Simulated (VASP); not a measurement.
# HfB (Fm-3m) in VASP: further runs

One crystal, HfB, is run at these levels: PBE; tasks: single point.

Everything below comes from runs of VASP 6.6.1. Logs are shortened: lines on timing, memory, paths and dates and some standing lists are left out, and cuts for length are marked.

## (1) The structure

The structure is cubic, space group Fm-3m (No. 225). The conventional cell has a = 4.620 Å, b = 4.620 Å, c = 4.620 Å, α = 90.00°, β = 90.00°, γ = 90.00°. Hf (site symmetry m-3m) has 6 B at 2.31 Å as nearest neighbours. Around B (site symmetry m-3m) lie 6 Hf at 2.31 Å.

## (2) Single point, PBE

Input file INCAR:

```
SYSTEM = HfB
  PREC = Accurate
  ENCUT = 460
  EDIFF = 1E-7
  ISMEAR = 0
  SIGMA = 0.02
  LREAL = .FALSE.
  LASPH = .TRUE.
  NELM = 100
  ALGO = Normal
  ISIF = 2
  LWAVE = .FALSE.
  LCHARG = .FALSE.
  GGA = PE
  ADDGRID = .FALSE.
```

Input file KPOINTS:

```
Automatic mesh
0
G
  15 15 15
  0 0 0
```

Input file POSCAR:

```
HfB
1.0
    0.0000000000      2.3100000000      2.3100000000
    2.3100000000      0.0000000000      2.3100000000
    2.3100000000      2.3100000000      0.0000000000
Hf B
1 1
Direct
    0.5151560000      0.4972490000      0.5170180000
   -0.0078840000     -0.0130770000      0.0248910000
```

Potentials or basis: VASP PAW PBE potentials, release 64 (Hf_pv, B_s).

Launch:

```sh
cat potpaw_PBE.64/Hf_pv/POTCAR potpaw_PBE.64/B_s/POTCAR > POTCAR
mpirun -np 1 vasp_std > vasp.out
```

OUTCAR:

```text
SYSTEM = HfB
   PREC = Accurate
   ENCUT = 460
   EDIFF = 1E-7
   ISMEAR = 0
   LREAL = .FALSE.
   LASPH = .TRUE.
   NELM = 100
   ISIF = 2
   GGA = PE

 Found   1688 irreducible k-points:

 Following reciprocal coordinates:
            Coordinates               Weight
  0.000000  0.000000  0.000000      1.000000
  0.066667  0.000000  0.000000      2.000000
  0.000000  0.066667  0.000000      2.000000
  0.000000  0.000000  0.066667      2.000000
  0.066667  0.066667  0.066667      2.000000
  0.133333  0.000000  0.000000      2.000000
   k-points           NKPTS =   1688   k-points in BZ     NKDIM =   1688   number of bands    NBANDS=     10
   number of dos      NEDOS =    301   number of ions     NIONS =      2
   total plane-waves  NPLWV =  13824
   dimension x,y,z NGX =    24 NGY =   24 NGZ =   24
   dimension x,y,z NGXF=    48 NGYF=   48 NGZF=   48
   ions per type =               1   1
   NGX,Y,Z   is equivalent  to a cutoff of  12.21, 12.21, 12.21 a.u.
   NGXF,Y,Z  is equivalent  to a cutoff of  24.43, 24.43, 24.43 a.u.
 SYSTEM =  HfB
   PREC   = accura    normal or accurate (medium, high low for compatibility)
   ISTART =      0    job   : 0-new  1-cont  2-samecut
   ICHARG =      2    charge: 1-file 2-atom 10-const
   ISPIN  =      1    spin polarized calculation?
   LNONCOLLINEAR =      F non collinear calculations
   LSORBIT =      F    spin-orbit coupling
   LASPH  =      T    aspherical Exc in radial PAW
   ENCUT  =  460.0 eV  33.81 Ry    5.81 a.u.   5.71  5.71  5.71*2*pi/ulx,y,z
   NELM   =    100;   NELMIN=  2; NELMDL= -5     # of ELM steps
   EDIFF  = 0.1E-06   stopping-criterion for ELM
   LREAL  =      F    real-space projection
   EDIFFG = 0.1E-05   stopping-criterion for IOM
   NSW    =      0    number of steps for IOM
   IBRION =     -1    ionic relax: 0-MD 1-quasi-New 2-CG
   NFREE  =      0    steps in history (QN), initial steepest desc. (CG)
   ISIF   =      2    stress and relaxation
   ISYM   =      2    0-nonsym 1-usesym 2-fastsym
   POTIM  = 0.5000    time-step for ionic-motion
   TEBEG  =    0.0;   TEEND  =   0.0 temperature during run
   PSTRESS=    0.0 pullay stress
   NELECT =      13.0000    total number of electrons
   NUPDOWN=      -1.0000    fix difference up-down
   EMIN   =  10.00;   EMAX   =-10.00  energy-range for DOS
   EFERMI =   0.00;   METHOD = LEGACY
   ISMEAR =     0;   SIGMA  =   0.02  broadening in eV -4-tet -1-fermi 0-gaus
   EFERMI_NEDOS =   21; number of points for ismear=-14 and -15
   IALGO  =     38    algorithm
   IMIX   =      4    mixing-type and parameters
     AMIX     =   0.40;   BMIX     =  1.00
     AMIX_MAG =   1.60;   BMIX_MAG =  1.00
  volume/ion in A,a.u.               =      12.33        83.18
  Fermi-wavevector in a.u.,A,eV,Ry     =   1.322617  2.499383 23.800871  1.749315
  Thomas-Fermi vector in A             =   2.452285
   LORBIT       =      0    0 simple, 1 ext, 2 COOP (PROOUT), +10 PAW based schemes
   GGA     = PE    functional components
   LHFCALC =     F    Hartree Fock is set to
   AEXX    =    0.0000 exact exchange contribution
   IVDW    =     0    specifies the selected vdW correction
   LEPSILON=     F    determine dielectric tensor
   LRPA    =     F    only Hartree local field effects (RPA)
 non-spin polarized calculation
 Gauss-broadening in eV      SIGMA  =   0.02
  energy-cutoff  :      460.00
  volume of cell :       24.65
 maximum number of plane-waves:       564
   NGX = 11   NGY = 11   NGZ = 11

 number of electron      13.0000000 magnetization

 Free energy of the ion-electron system (eV)
  ---------------------------------------------------
  ext. energy  EPLUGINS =         0.00000000
  ---------------------------------------------------
  free energy    TOTEN  =       -17.10920561 eV

  energy without entropy =      -17.10904320  energy(sigma->0) =      -17.10912441

 E-fermi :   5.7586     XC(G=0): -12.2649

 val. band max:        5.7578943531   @ k =  -0.1333   0.2000  -0.0667
 cond. band min:       5.7601464796   @ k =  -0.2000   0.2000  -0.1333
 fundamental gap:      0.0022521266
 Fermi energy:         5.7585765154

 k-point     1 :       0.0000    0.0000    0.0000
  band No.  band energies     occupation
      1     -22.5790      2.00000
      2     -22.5732      2.00000
      3     -22.5721      2.00000
      4      -3.8380      2.00000
      5       7.7802      0.00000
      6       7.7929      0.00000
      7       7.9306      0.00000
      8       9.1588      0.00000
      9       9.6612      0.00000
     10       9.8596      0.00000

 k-point     2 :       0.0667    0.0000    0.0000
  band No.  band energies     occupation
      1     -22.6089      2.00000
      2     -22.5801      2.00000
      3     -22.5759      2.00000
      4      -3.7086      2.00000
      5       7.3278      0.00000
      6       7.7054      0.00000
      7       7.8407      0.00000
      8       8.6911      0.00000
      9       8.9269      0.00000
     10       9.9919      0.00000

 k-point     3 :       0.0000    0.0667    0.0000
  band No.  band energies     occupation
      1     -22.6092      2.00000
      2     -22.5798      2.00000
      3     -22.5760      2.00000
      4      -3.7084      2.00000
      5       7.3167      0.00000
      6       7.7124      0.00000
      7       7.8475      0.00000
      8       8.7585      0.00000
      9       8.9066      0.00000
     10       9.8972      0.00000

 k-point     4 :       0.0000    0.0000    0.0667
  band No.  band energies     occupation
      1     -22.6092      2.00000
      2     -22.5797      2.00000
      3     -22.5761      2.00000
      4      -3.7084      2.00000
      5       7.3159      0.00000
      6       7.7122      0.00000
      7       7.8483      0.00000
      8       8.7779      0.00000
      9       8.8917      0.00000
     10       9.8890      0.00000

 k-point     5 :       0.0667    0.0667    0.0667
  band No.  band energies     occupation
      1     -22.6088      2.00000
      2     -22.5801      2.00000
      3     -22.5760      2.00000
      4      -3.7086      2.00000
      5       7.3319      0.00000
      6       7.7016      0.00000
      7       7.8379      0.00000
      8       8.6904      0.00000
      9       8.9138      0.00000
     10      10.0235      0.00000

 k-point     6 :       0.1333    0.0000    0.0000
  band No.  band energies     occupation
      1     -22.7033      2.00000
      2     -22.5900      2.00000
      3     -22.5856      2.00000
      4      -3.3324      2.00000
      5       6.4302      0.00000
      6       7.0836      0.00000
      7       7.1530      0.00000
      8       8.7168      0.00000
      9       8.7997      0.00000
     10      10.3464      0.00000

 [... further k-points ...]

------------------------ aborting loop because EDIFF is reached ----------------------------------------

  FORCE on cell =-STRESS in cart. coord.  units (eV):
  Direction    XX          YY          ZZ          XY          YZ          ZX
  --------------------------------------------------------------------------------------
  -------------------------------------------------------------------------------------
  Total        4.6930099      4.7516385      4.9886365     -0.0023062     -0.0648089     -0.0115682
  in kB      304.9973878    308.8076412    324.2100761     -0.1498822     -4.2119111     -0.7518158
  external PRESSURE =     312.6717017 kB  Pullay stress =       0.0000000 kB

 VOLUME and BASIS-vectors are now :
 -----------------------------------------------------------------------------
  energy-cutoff  :      460.00
  volume of cell :       24.65
      direct lattice vectors                 reciprocal lattice vectors
     0.000000000  2.310000000  2.310000000    -0.216450216  0.216450216  0.216450216
     2.310000000  0.000000000  2.310000000     0.216450216 -0.216450216  0.216450216
     2.310000000  2.310000000  0.000000000     0.216450216  0.216450216 -0.216450216

 POSITION                                       TOTAL-FORCE (eV/Angst)
 -----------------------------------------------------------------------------------
      2.34296      2.38432      2.33866        -0.065556     -0.407282     -0.915972
      2.33729      2.34929      4.57158         0.065556      0.407282      0.915972
 -----------------------------------------------------------------------------------
    total drift:                                0.000032      0.000006      0.000010

  FREE ENERGIE OF THE ION-ELECTRON SYSTEM (eV)
  ---------------------------------------------------
  free  energy   TOTEN  =       -17.1092056117 eV

  energy  without entropy=      -17.1090432013  energy(sigma->0) =      -17.10912441
```

Wall time 1.7 min (1 thread of Intel Xeon 6975P-C (Granite Rapids), shared host); peak memory 0.51 GiB.

These settings aren't checked as converged: the numbers below hold their error.

What came out:

* Free energy: -17.1092 eV
* Pressure: 31.3 GPa
* Largest force: 1.005 eV/Å
* Band gap on the k mesh: none (metal or under the smearing width)

## (3) Single point, PBE

Changes to INCAR since step 2:

```diff
@@ -4,4 +4,4 @@
   EDIFF = 1E-7
-  ISMEAR = 0
-  SIGMA = 0.02
+  ISMEAR = -5
+  SIGMA = 0.2
   LREAL = .FALSE.
```

KPOINTS is that of step 2.

Input file POSCAR:

```
HfB
1.0
    0.0000000000      2.3100000000      2.3100000000
    2.3100000000      0.0000000000      2.3100000000
    2.3100000000      2.3100000000      0.0000000000
Hf B
1 1
Direct
    0.5000000000      0.5000000000      0.5000000000
    0.0000000000      0.0000000000      0.0000000000
```

Potentials or basis: VASP PAW PBE potentials, release 64 (Hf_pv, B_s).

Launch:

```sh
cat potpaw_PBE.64/Hf_pv/POTCAR potpaw_PBE.64/B_s/POTCAR > POTCAR
mpirun -np 1 vasp_std > vasp.out
```

Wall time 8.7 s (1 thread of Intel Xeon 6975P-C (Granite Rapids), shared host); peak memory 0.16 GiB.

These settings aren't checked as converged: the numbers below hold their error.

Results:

| Quantity | Value |
| --- | --- |
| Free energy | -17.1504 eV |
| Pressure | 30.6 GPa |
| Band gap on the k mesh | none (metal or under the smearing width) |

Caveat: the pressure on the cell as given is tens of GPa; tetrahedron occupations give inexact forces and stress in metals.

## (4) Single point, PBE

INCAR is that of step 3.

KPOINTS is that of step 3.

Input file POSCAR:

```
HfB
1.0
    0.0000000000      2.3100000000      2.3100000000
    2.3100000000      0.0000000000      2.3100000000
    2.3100000000      2.3100000000      0.0000000000
Hf B
1 1
Direct
    0.5151560000      0.4972490000      0.5170180000
   -0.0078840000     -0.0130770000      0.0248910000
```

Launch:

```sh
cat potpaw_PBE.64/Hf_pv/POTCAR potpaw_PBE.64/B_s/POTCAR > POTCAR
mpirun -np 1 vasp_std > vasp.out
```

It took 1.9 min on 1 thread of Intel Xeon 6975P-C (Granite Rapids), shared host; peak memory 0.53 GiB.

The run converged, but some of its settings lie outside the range that counts as converged, so its numbers aren't taken as properties of the crystal.

What came out:

* Free energy: -17.1089 eV
* Pressure: 31.1 GPa
* Largest force: 0.974 eV/Å
* Band gap on the k mesh: none (metal or under the smearing width)

Caveat: tetrahedron occupations give inexact forces and stress in metals.

## (5) Single point, PBE

Changes to INCAR since step 4:

```diff
@@ -4,3 +4,3 @@
   EDIFF = 1E-7
-  ISMEAR = -5
+  ISMEAR = 1
   SIGMA = 0.2
```

KPOINTS is that of step 4.

Input file POSCAR:

```
HfB
1.0
    0.0000000000      2.3100000000      2.3100000000
    2.3100000000      0.0000000000      2.3100000000
    2.3100000000      2.3100000000      0.0000000000
Hf B
1 1
Direct
    0.5000000000      0.5000000000      0.5000000000
    0.0000000000      0.0000000000      0.0000000000
```

Launch:

```sh
cat potpaw_PBE.64/Hf_pv/POTCAR potpaw_PBE.64/B_s/POTCAR > POTCAR
mpirun -np 1 vasp_std > vasp.out
```

It took 8.7 s on 1 thread of Intel Xeon 6975P-C (Granite Rapids), shared host; peak memory 0.16 GiB.

These settings aren't checked as converged: the numbers below hold their error.

Results:

```yaml
Free_energy: -17.1507 eV
Pressure: 30.7 GPa
Band_gap_on_the_k_mesh: none (metal or under the smearing width)
```

Caveat: the pressure on the cell as given is tens of GPa.

## (6) Single point, PBE

INCAR is that of step 5.

KPOINTS is that of step 5.

Input file POSCAR:

```
HfB
1.0
    0.0000000000      2.3100000000      2.3100000000
    2.3100000000      0.0000000000      2.3100000000
    2.3100000000      2.3100000000      0.0000000000
Hf B
1 1
Direct
    0.5151560000      0.4972490000      0.5170180000
   -0.0078840000     -0.0130770000      0.0248910000
```

Potentials or basis: VASP PAW PBE potentials, release 64 (Hf_pv, B_s).

Launch:

```sh
cat potpaw_PBE.64/Hf_pv/POTCAR potpaw_PBE.64/B_s/POTCAR > POTCAR
mpirun -np 1 vasp_std > vasp.out
```

Wall time 100 s (1 thread of Intel Xeon 6975P-C (Granite Rapids), shared host); peak memory 0.51 GiB.

These settings aren't checked as converged: the numbers below hold their error.

Results:

| Item | Value |
| --- | --- |
| Free energy | -17.1090 eV |
| Pressure | 31.2 GPa |
| Largest force | 0.993 eV/Å |
| Band gap on the k mesh | none (metal or under the smearing width) |

## (7) The reference run

An earlier run on the cell as given: functional PBE; potentials or basis VASP PAW PBE potentials, release 64 (Hf_pv, B); cutoff 520 eV; k mesh 10 × 10 × 10; occupations fermi-dirac, width 0.05 eV; no spin polarisation.

* Pressure: 30.5 GPa
* Band gap on the k mesh: none (metal or under the smearing width)
